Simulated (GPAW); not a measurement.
# HfN (Fm-3m) in GPAW: further runs

The runs below take HfN through single point, relaxation of cell and atoms, with PBE, PBEsol.

Everything below comes from runs of GPAW 26.7.0. Logs are shortened: lines on timing, memory, paths and dates and some standing lists are left out, and cuts for length are marked. The log counts tension as positive stress, the text compression.

## 1. The crystal as given

The structure is cubic, space group Fm-3m (No. 225). The conventional cell has a = 4.512 Å, b = 4.512 Å, c = 4.512 Å, α = 90.00°, β = 90.00°, γ = 90.00°. Hf (site symmetry m-3m) is surrounded by 6 N at 2.26 Å. N (site symmetry m-3m) has 6 Hf at 2.26 Å as nearest neighbours.

## 2. Single point, PBE

run.py

```python
from ase.dft.bandgap import bandgap
from ase.io import read, write
from ase.units import GPa
from gpaw import GPAW, PW

atoms = read('HfN.xyz')

calc = GPAW(mode=PW(550),
            xc='PBE',
            kpts={'size': (8, 8, 8), 'gamma': True},
            occupations={'name': 'fermi-dirac', 'width': 0.05},
            nbands=19,
            maxiter=120,
            txt='gpaw.txt')
atoms.calc = calc
energy = atoms.get_potential_energy()
forces = atoms.get_forces()
stress = atoms.get_stress()
calc.write('gs.gpw')
write('result.traj', atoms)
print(f'Energy: {energy:.6f} eV')
print('Forces (eV/A):')
print(forces.round(4))
print('Stress (GPa):', (stress / GPa).round(3))
print('Fermi level:', round(calc.get_fermi_level(), 4), 'eV')
print(f'Gap: {bandgap(calc)[0]:.4f} eV, direct: {bandgap(calc, direct=True)[0]:.4f} eV')
```

HfN.xyz

```xyz
2
Lattice="0.0000000000 2.2560000000 2.2560000000 2.2560000000 0.0000000000 2.2560000000 2.2560000000 2.2560000000 0.0000000000" Properties=species:S:1:pos:R:3 pbc="T T T"
Hf     0.0000000000      0.0000000000      0.0000000000
N      2.2560000000      2.2560000000      2.2560000000
```

Potentials or basis: GPAW PAW data sets (gpaw-data 1.2.1), pw.

Command:

```
$ OMP_NUM_THREADS=1 python run.py
```

gpaw.txt:

```text
__  _  _
 | _ |_)|_||  |
 |__||  | ||/\| - 26.7.0

Input parameters:
  mode=PW(ecut=550.0),
  kpts=MonkhorstPack(size=(8, 8, 8), gamma=True),
  maxiter=120,
  nbands=19,
  occupations=Occupations(name='fermi-dirac', width=0.05),
  xc=XC(name='PBE')

Diagonalizing LCAO Hamiltonian
Converting LCAO to pw mode

              N

       Hf

Atoms  # Å, Bohr magnetons
|   | symbol |        x |        y |        z |    initial magnetic moments |
|---|--------|----------|----------|----------|-----------------------------|
| 0 |     Hf | 0.000000 | 0.000000 | 0.000000 | ( 0.0000,  0.0000,  0.0000) |
| 1 |      N | 2.256000 | 2.256000 | 2.256000 | ( 0.0000,  0.0000,  0.0000) |

Unit cell  # Å
| periodic |        x |        y |        z |  lengths |    angles |
|----------|----------|----------|----------|----------|-----------|
|      yes | 0.000000 | 2.256000 | 2.256000 | 3.190466 | 60.000000 |
|      yes | 2.256000 | 0.000000 | 2.256000 | 3.190466 | 60.000000 |
|      yes | 2.256000 | 2.256000 | 0.000000 | 3.190466 | 60.000000 |

Number of symmetries: 48
Symmetry operations  # r_c * U_cc + t_c -> r_c
|    | kind |            matrix            |
|----|------|------------------------------|
|  0 |  σ   |  1, 0, 0,  1, 0,-1,  1,-1, 0 |
|  1 |  C2  |  1, 0, 0,  1,-1, 0,  1, 0,-1 |
|  2 |  E   |  1, 0, 0,  0, 1, 0,  0, 0, 1 |
|  3 |  σ   |  1, 0, 0,  0, 0, 1,  0, 1, 0 |
|  4 |  C4  |  1, 0,-1,  1, 0, 0,  1,-1, 0 |
|  5 |  S6  |  1, 0,-1,  1,-1, 0,  1, 0, 0 |
|  6 |  σ   |  1, 0,-1,  0, 1,-1,  0, 0,-1 |
|  7 |  C3  |  1, 0,-1,  0, 0,-1,  0, 1,-1 |
|  8 |  S6  |  1,-1, 0,  1, 0, 0,  1, 0,-1 |
|  9 |  C4  |  1,-1, 0,  1, 0,-1,  1, 0, 0 |
| 10 |  C3  |  1,-1, 0,  0,-1, 1,  0,-1, 0 |
| 11 |  σ   |  1,-1, 0,  0,-1, 0,  0,-1, 1 |
| 12 |  σ   |  0, 1, 0,  1, 0, 0,  0, 0, 1 |
| 13 |  C4  |  0, 1, 0,  0, 1,-1, -1, 1, 0 |
| 14 |  C3  |  0, 1, 0,  0, 0, 1,  1, 0, 0 |
| 15 |  S6  |  0, 1, 0, -1, 1, 0,  0, 1,-1 |
| 16 |  C2  |  0, 1,-1,  1, 0,-1,  0, 0,-1 |
| 17 |  σ   |  0, 1,-1,  0, 1, 0, -1, 1, 0 |
| 18 |  S4  |  0, 1,-1,  0, 0,-1,  1, 0,-1 |
| 19 |  C4  |  0, 1,-1, -1, 1, 0,  0, 1, 0 |
| 20 |  C3  |  0, 0, 1,  1, 0, 0,  0, 1, 0 |
| 21 |  σ   |  0, 0, 1,  0, 1, 0,  1, 0, 0 |
| 22 |  S6  |  0, 0, 1,  0,-1, 1, -1, 0, 1 |
| 23 |  C4  |  0, 0, 1, -1, 0, 1,  0,-1, 1 |
| 24 |  S4  |  0, 0,-1,  1, 0,-1,  0, 1,-1 |
| 25 |  C3  |  0, 0,-1,  0, 1,-1,  1, 0,-1 |
| 26 |  C2  |  0, 0,-1,  0,-1, 0, -1, 0, 0 |
| 27 |  S6  |  0, 0,-1, -1, 0, 0,  0,-1, 0 |
| 28 |  S4  |  0,-1, 1,  1,-1, 0,  0,-1, 0 |
| 29 |  C4  |  0,-1, 1,  0, 0, 1, -1, 0, 1 |
| 30 |  C2  |  0,-1, 1,  0,-1, 0,  1,-1, 0 |
| 31 |  σ   |  0,-1, 1, -1, 0, 1,  0, 0, 1 |
| 32 |  C3  |  0,-1, 0,  1,-1, 0,  0,-1, 1 |
| 33 |  S6  |  0,-1, 0,  0, 0,-1, -1, 0, 0 |
| 34 |  S4  |  0,-1, 0,  0,-1, 1,  1,-1, 0 |
| 35 |  C2  |  0,-1, 0, -1, 0, 0,  0, 0,-1 |
| 36 |  C2  | -1, 1, 0,  0, 1, 0,  0, 1,-1 |
| 37 |  S6  | -1, 1, 0,  0, 1,-1,  0, 1, 0 |
| 38 |  S4  | -1, 1, 0, -1, 0, 1, -1, 0, 0 |
| 39 |  C3  | -1, 1, 0, -1, 0, 0, -1, 0, 1 |
| 40 |  S6  | -1, 0, 1,  0, 0, 1,  0,-1, 1 |
| 41 |  C2  | -1, 0, 1,  0,-1, 1,  0, 0, 1 |
| 42 |  C3  | -1, 0, 1, -1, 1, 0, -1, 0, 0 |
| 43 |  S4  | -1, 0, 1, -1, 0, 0, -1, 1, 0 |
| 44 |  C2  | -1, 0, 0,  0, 0,-1,  0,-1, 0 |
| 45 |  i   | -1, 0, 0,  0,-1, 0,  0, 0,-1 |
| 46 |  σ   | -1, 0, 0, -1, 1, 0, -1, 0, 1 |
| 47 |  C2  | -1, 0, 0, -1, 0, 1, -1, 1, 0 |

BZ-sampling:
  Number of BZ points: 512
  Number of IBZ points: 29

  Monkhorst-Pack size: [8, 8, 8]
  Monkhorst-Pack shift: [0.0625, 0.0625, 0.0625]

K-points  # in reciprocal-cell coordinates
|     |                                coordinates |     weight |
|-----|--------------------------------------------|------------|
|   0 | (  0.00000000,   0.00000000,   0.00000000) | 0.00195312 |
|   1 | (  0.12500000,   0.12500000,   0.00000000) | 0.01171875 |
|   2 | (  0.12500000,   0.12500000,   0.12500000) | 0.01562500 |
|   3 | (  0.25000000,   0.12500000,   0.12500000) | 0.02343750 |
|   4 | (  0.25000000,   0.25000000,   0.00000000) | 0.01171875 |
|   5 | (  0.25000000,   0.25000000,   0.12500000) | 0.04687500 |
|   6 | (  0.25000000,   0.25000000,   0.25000000) | 0.01562500 |
|   7 | (  0.37500000,   0.25000000,  -0.37500000) | 0.04687500 |
|   8 | (  0.37500000,   0.25000000,   0.12500000) | 0.04687500 |
|   9 | (  0.37500000,   0.25000000,   0.25000000) | 0.04687500 |
| ... |                                            |            |
|  28 | (  0.50000000,   0.50000000,   0.50000000) | 0.00781250 |

Plane wave coefficients: 692
Cutoff: 550.0 eV

Spin-components: 1 (collinear spins)
Bands:           19
Projectors:      11
Spin-degeneracy: 2
Datatype:        complex128

Parallelization:
  kpt:    1
  domain: 1
  band:   1

Density:
  Valence electrons: 17.0
  Components: 1
  Grid points: [18 18 18]
  Charge: 0.0  # |e|

Potential:
  Grid points: [18 18 18]

species:
  Hf:
    name:    Hafnium
    Z:       72.0
    valence: 12
    core:    60
    charge:  0.0  # [|e|]
    compensation charges:
      type: gauss
      rc: 0.41  # [Å]
      lmax: 2
    cutoffs:
      filter: 2.36  # [Å]
      core: 4.02  # [Å]
    projectors
    | kind |    occ | energy [eV] | rcut [Å] |
    |------|--------|-------------|----------|
    |   5s |  2.000 |     -66.831 |    1.397 |
    |   6s |  2.000 |      -5.097 |    1.397 |
    |   5p |  6.000 |     -35.599 |    1.307 |
    |   6p |  0.000 |      -1.401 |    1.307 |
    |   5d |  2.000 |      -2.699 |    1.334 |
    |    d |        |      24.513 |    1.334 |

    Using partial waves for Hf as LCAO basis

  N:
    name:    Nitrogen
    Z:       7.0
    valence: 5
    core:    2
    charge:  0.0  # [|e|]
    compensation charges:
      type: gauss
      rc: 0.18  # [Å]
      lmax: 2
    cutoffs:
      filter: 1.11  # [Å]
      core: 0.96  # [Å]
    projectors
    | kind |    occ | energy [eV] | rcut [Å] |
    |------|--------|-------------|----------|
    |   2s |  2.000 |     -18.583 |    0.603 |
    |   2p |  3.000 |      -7.089 |    0.529 |
    |    s |        |       8.629 |    0.603 |
    |    p |        |      20.123 |    0.529 |
    |    d |        |       0.000 |    0.577 |

    Using partial waves for N as LCAO basis

Reference energy: -411367.836780  # eV

eigensolver:
  PPCG
  Converge bands: occupied
  niter=2

density mixing:
  MSR1-Mixer
  Pratt-step length: 0.05
  Maximum mixing coefficient: 0.75
  Old densities: 10
  SVD Regularization: 0.005
  Good broyden scale: 1.0
  Trust region scale: 1.0
  Backstep threshold: 4.0
  History deletion threshold: 6.0
  Fourier metric: weight=20.0, sigma=0.015

occupation numbers:
  Fermi-Dirac:
    width: 0.0500  # eV

poisson solver:
  ecut: 4400.0  # eV

xc functional:
  name: PBE with 2 nearest neighbor stencil

convergence criteria:
- Maximum [total energy] change in last 3 cyles: 0.0005 eV / valence electron
- Maximum integral of absolute [dens]ity change: 0.0001 electrons / valence electron
- Maximum integral of absolute [eigenst]ate change: 4e-08 eV^2 / valence electron
maximum number of iterations: 120

SCF iterations
|iter     | |      energy | eigst |  dens |
|---------|-|-------------|-------|-------|
|iter:   1| |  -20.681994 | -0.05 |       |
|iter:   2| |  -20.165744 | -2.46 | -0.91 |
|iter:   3| |  -18.955263 | -1.51 | -0.97 |
|iter:   4| |  -18.960824 | -3.16 | -1.63 |
|iter:   5| |  -18.968187 | -3.32 | -1.85 |
|iter:   6| |  -18.968109c| -5.23 | -2.93 |
|iter:   7| |  -18.968120c| -6.49 | -3.49 |
|iter:   8| |  -18.968122c| -7.28 | -4.02c|
|iter:   9| |  -18.968122c| -8.88c| -5.22c|

Converged in 9 steps
Energy contributions relative to reference atoms: (reference = -411367.836780)

Energy contributions:
  Kinetic:          21.996442
  Coulomb:         -21.524850
  Zero:             -0.373000
  External:          0.000000
  Xc:              -19.063263
  Entropy:          -0.006900
  Spinorbit:         0.000000
  ----------------------------
  Free energy:     -18.971572
  Extrapolated:    -18.968122

dipole moment: (-16.326124, -16.326124, -16.326124)  # |e|*Ang

Fermi level: 13.981
Eigenvalues  # (at kpt = [0.000, 0.000, 0.000])
| band index |      eig [eV] | occ [0-2] |
|------------|---------------|-----------|
|          0 |       -48.614 |     2.000 |
|        ... |               |           |
|          3 |       -17.208 |     2.000 |
|          4 |        -3.577 |     2.000 |
|          5 |        11.005 |     2.000 |
|          6 |        11.005 |     2.000 |
|          7 |        11.005 |     2.000 |
|          8 |        13.619 |     1.999 |
|          9 |        13.619 |     1.999 |
|         10 |        13.619 |     1.999 |
|         11 |        15.807 |     0.000 |
|         12 |        15.937 |     0.000 |
|         13 |        15.937 |     0.000 |
|         14 |        23.687 |     0.000 |
|         15 |        38.523 |     0.000 |
|         16 |        38.523 |     0.000 |
|         17 |        38.523 |     0.000 |
|         18 |        40.399 |     0.000 |

No gap
No difference between direct/indirect transitions

Forces  # eV/Ang
|       x |        y |        z |
|---------|----------|----------|
| 0.00000 |  0.00000 | -0.00000 |  # Hf   0
| 0.00000 | -0.00000 | -0.00000 |  # N    1

Stress tensor  # eV/Ang^3
|        x |        y |        z |
|----------|----------|----------|
| 0.016184 | 0.000000 | 0.000000 |
| 0.000000 | 0.016184 | 0.000000 |
| 0.000000 | 0.000000 | 0.016184 |

# Writing to gs.gpw (mode='')
```

It took 12 s on 1 thread of Arm Neoverse V1, shared host; peak memory 0.14 GiB.

These settings aren't checked as converged: the numbers below hold their error.

Results:

| Quantity | Value |
| --- | --- |
| Free energy | -18.9716 eV |
| Pressure | -2.6 GPa |
| Band gap on the k mesh | none (metal or under the smearing width) |

Caveat: the cutoff is short for stress and forces, so pressures can be off by a GPa or more.

[end of part 1 of 2]
